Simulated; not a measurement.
FePt3 (Pm-3m); volume scaled by 0.9.

```
Fe Pt
1.0
     3.73065    0.00000    0.00000
     0.00000    3.73065    0.00000
     0.00000    0.00000    3.73065
Fe Pt
1 3
Direct
  0.00000 0.00000 0.00000
  0.00000 0.50000 0.50000
  0.50000 0.00000 0.50000
  0.50000 0.50000 0.00000
```

The reference geometry is a structure as deposited in COD; nothing is relaxed.

Functional, mesh and filling: LDA, 8×8×8 k mesh, Fermi–Dirac smearing of 0.05 eV. PAW means the program on its default frozen-core files. Site moments are integrated in spheres about the atoms. Start moments (μB): Fe1 3.

Iteration by iteration:

```tsv
iteration	Harris–Foulkes energy less the last (meV)	density residual (eV)	M (μB)	∫|m| (μB)
1	-5473.346	6.0e+01	1.7051	1.7578
2	-3122.123	2.9e+01	4.0285	4.0502
3	-511.300	2.5e+00	3.2003	3.2636
4	-83.695	9.6e-01	3.8050	3.8682
5	-1.680	5.8e-02	3.5349	3.6134
6	-1.094	5.0e-02	3.6177	3.6982
7	-9.608	2.3e-01	3.4634	3.5576
8	-0.001	9.5e-03	3.5922	3.6810
9	-0.011	9.6e-04	3.6227	3.7214
10	0.023	8.8e-05	3.6334	3.7325
11	-0.021	5.8e-04	3.6456	3.7444
12	0.000	3.5e-06	3.6395	3.7388
13	0.000	2.0e-06	3.6396	3.7388
14	0.000	4.2e-08	3.6400	3.7392
15	0.000	8.5e-09	3.6400	3.7392
16	0.000	3.9e-06	3.6394	3.7386
17	0.000	2.3e-10	3.6399	3.7391
```

Site moments (μB): Fe1 2.81, Pt2 0.28, Pt3 0.28, Pt4 0.28. Cell moment 3.64 μB.

The PAW files were made with PBE; the program remakes their cores once for the run's functional and then keeps them frozen. The runs typed with the search for lower states off end where their start leads. Spin–orbit coupling is left out although heavy atoms are present. None of this fixes the real material's magnetic order: only patterns that fit the cell were computed, without spin fluctuations and on one mesh and smearing, with a functional that can overstate moments.

The run behind this (4 atoms in its input) needed 8.6 s of wall time on 2 threads of Arm Neoverse V2, with a peak memory of 0.41 GiB. Command: `dft run input.yaml --threads 2 --pin off --max-ram 6144MiB --backend cpu --events-out ev --progress --plain --runs-dir out`. The host was shared with other jobs. The program was a development build.
